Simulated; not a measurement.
**One input, then a changed one: CrB$_{2}$W**

First run: DFT, PBE, PAW with the program's default frozen-core files, scalar-relativistic.

Command: `dft run input.yaml --threads 2 --pin off --max-ram 6144MiB --backend cpu --events-out ev --progress --plain --runs-dir out` It took 97 s on 2 threads of Intel(R) Xeon(R) Platinum 8259CL CPU @ 2.50GHz (Skylake/Cascade Lake) (shared host), peak memory 0.67 GiB.

```yaml
crystal:
  lattice:
    - [3.00149233, 0.0, 0.0]
    - [0.0, 1.52891052, 4.0832047]
    - [0.0, -1.52891052, 4.0832047]
  atoms:
    - { symbol: Cr, position: [0.0, 0.14120491, 0.14120491] }
    - { symbol: B, position: [0.5, 0.56552675, 0.56552675] }
    - { symbol: B, position: [0.0, 0.44196061, 0.44196061] }
    - { symbol: W, position: [0.5, 0.85130673, 0.85130673] }
kpoints:
  mp_grid: { grid: [12, 13, 13] }
scf:
  occupations: { method: fermi_dirac, width: 0.05 }
hamiltonian:
  xc: pbe
  pseudopotentials: { kind: paw }
output:
  forces: true
  stress: true
relax:
  f_tol: 0.005
  max_steps: 50
  cell: {}
```

The cell is Materials Project entry mp-1226242, used as a structure alone.

This run: cell and atoms relaxed.

It converges in 39 SCF iterations over all geometries at a pressure of 0.01 GPa, largest force 0.001 eV/Å, ending at 9.49 Å³/atom, cutoff 420 eV.

The input is then changed:

```diff
   lattice:
-    - [3.00149233, 0.0, 0.0]
-    - [0.0, 1.52891052, 4.0832047]
-    - [0.0, -1.52891052, 4.0832047]
+    - [2.10104463, 0.0, 0.0]
+    - [0.0, 1.07023736, 2.85824329]
+    - [0.0, -1.07023736, 2.85824329]
   atoms:
   occupations: { method: fermi_dirac, width: 0.05 }
+  max_iter: 100
 hamiltonian:
```

Question: Does this change harm the result?

Answer: Not here: the run converges in 157 SCF iterations over all geometries at a pressure of 0.02 GPa, ending at 9.49 Å³/atom, cutoff 420 eV, and its energy lies within 1 meV/atom of the first run's.
